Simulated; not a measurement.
# One structure, 3 elements: NaI, KI, CsI

Plane-wave DFT with scalar-relativistic PAW potentials, cutoff 420 eV, Γ-centred meshes chosen by cell and gap, Gaussian smearing with energies taken to zero width. Every cell was relaxed (cell and atoms) in a run of its own, within the symmetry of its start. Functional: PBE.

All members share space group F-43m and the same sites; only the element on one set of sites changes (Na, K, Cs). Members needn't be the stable form of their composition. Energies over the elements, where given, are against the elements' standard states in the same functional (H₂, N₂, O₂ and halogens uncorrected, Hg as a solid). The first member:

Space group F-43m (No. 216). a = 7.150 Å, b = 7.150 Å, c = 7.150 Å, α = 90.00°, β = 90.00°, γ = 90.00°
| atom | site | symmetry | x | y | z |
| --- | --- | --- | --- | --- | --- |
| Na | 4d | -43m | 0.2500 | 0.7500 | 0.2500 |
| I | 4a | -43m | 0.0000 | 0.0000 | 0.0000 |

**Question.** How do size, gap and binding change down the group?

**Answer.**
| compound | V (Å³/atom) | a (Å) | gap on mesh (eV) | energy over elements (eV/atom) |
| --- | --- | --- | --- | --- |
| NaI | 45.69 | 7.150 | 3.78 | -1.233 |
| KI | 63.84 | 7.993 | 3.89 | -1.414 |
| CsI | 83.45 | 8.740 | 3.72 | -1.483 |

Over the series the volume grows at each step down the group; the gap has no steady trend; binding against the elements strengthens.

Spin-orbit coupling is left out, which matters for the bands of heavy elements.

Time and hardware: 7 timed runs behind this took 2.2 to 13 s of wall time each (median 7.2 s), on one thread of Arm Neoverse V1 (where recorded). Some hosts were shared, and the program was a development build.
